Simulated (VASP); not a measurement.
# SiO2 under changes of volume

One of the cells (13.657 Å³/atom); the others are scaled copies at fixed shape and fractional positions:

```
Si O
1.0
     5.06062    0.00000    0.00000
    -2.53031    4.38262    0.00000
     0.00000    0.00000    5.54194
Si O
3 6
Direct
  0.50000 0.00000 0.00000
  0.50000 0.50000 0.66667
  0.00000 0.50000 0.33333
  0.20851 0.79149 0.16667
  0.20851 0.41703 0.50000
  0.41703 0.20851 0.83333
  0.79149 0.20851 0.16667
  0.79149 0.58297 0.50000
  0.58297 0.79149 0.83333
```

The cell comes from a database or a generator and needn't be the stable form of this composition.

| Quantity | Value |
| --- | --- |
| Program | VASP 6.6.1 |
| Functional | r2SCAN |
| Potentials or basis | VASP PAW PBE potentials, release 64 (Si, O) |
| Cutoff | 520 eV |
| k mesh | 6 × 6 × 4 |
| Occupations | gaussian, width 0.02 eV |
| Spin | no spin polarisation |

```csv
volume (Å³/atom),energy over the lowest point (meV/atom),pressure (GPa),gap on the mesh (eV),largest force (eV/Å)
13.111,15.39,8.6,6.49,0.358
13.384,?,?,?,?
13.657,0.00,0.2,6.30,0.010
13.930,2.41,-3.4,6.19,0.144
14.203,10.72,-6.7,6.08,0.285
```

Problem. What does the run at 13.384 Å³/atom give?

Solution. Energy over the lowest point 4.10 meV/atom; pressure 4.2 GPa; gap on the mesh 6.40 eV; largest force 0.177 eV/Å.

Worked out: A Birch-Murnaghan fit of order 2 (a polynomial in V^(-2/3)) to the other rows has its minimum at 13.69 Å³/atom with B0 = V·E''(V) = 189 GPa at fixed shape and positions, which overstates the stiffness. It gives 4.10 meV/atom at 13.384 Å³/atom, against the run's 4.10, and -dE/dV = 4.4 GPa, against 4.2. A parabola through the other rows of the gap, of slope -4.7 eV per unit of ln V there, gives 6.40 eV, against the run's 6.40.

Energies are extrapolated to zero smearing.

Caveats: the PAW data sets were made with another functional, which shifts forces and pressure a little.

A mesh can miss the band edges.

Time and hardware: 5 timed runs behind this (r2SCAN equation of state; inputs of 9 atoms) needed 51 to 56 s of wall time each (median 55 s), on 4 MPI ranks of Intel Xeon 6975P-C (Granite Rapids). Launch command: `mpirun -np 4 vasp_std > vasp.out`. The hosts were shared, so the times are rough.
